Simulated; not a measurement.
Input of a run:

File input.yaml:

```yaml
crystal:
  lattice:
    - [0.0, 2.647993, 2.647993]
    - [2.647993, 0.0, 2.647993]
    - [2.647993, 2.647993, 0.0]
  atoms:
    - { symbol: "Y", position: [0.0, 0.0, 0.0] }
    - { symbol: "N", position: [0.25, 0.25, 0.25] }
hamiltonian:
  xc: revpbe
  pseudopotentials: { kind: paw }
  dispersion: d4
kpoints:
  mp_grid: { grid: [9, 9, 9] }
scf:
  occupations: { method: fermi_dirac, width: 0.05 }
output:
  forces: true
  stress: true
  eigenvalues: true
  write_density: true
  write_potential: true
  elf: true
  volumetric_format: npy
relax:
  f_tol: 0.01
  max_steps: 40
  cell: { stress_tol: 0.05 }
```

Potentials or basis: built-in PAW.

Launch:

```sh
$ dft run input.yaml --threads 2 --pin off --max-ram 5632MiB --backend cpu --events-out ev --progress --plain --runs-dir out
```

(1) What does it give for the band gap on the k mesh?

(2) Predict the relaxed cell.

Answers

(1) 2.27 eV, indirect (least direct gap 2.41 eV).

(2) a = 3.701 Å, b = 3.701 Å, c = 3.701 Å, α = 60.00°, β = 60.00°, γ = 60.00°.

Caveat: odd divisions of the mesh miss points on the zone boundary, where band edges often lie, so the gap on the mesh can be too wide; the plane-wave basis is chosen anew once the cell has moved, so the energies of steps on either side of that aren't comparable.

Run time: the revPBE+D4 cell relaxation behind this (2 atoms in its input) needed 7.5 s of wall time on 2 threads of Arm Neoverse V2, with a peak memory of 0.32 GiB. The host was shared, and the program was a development build.
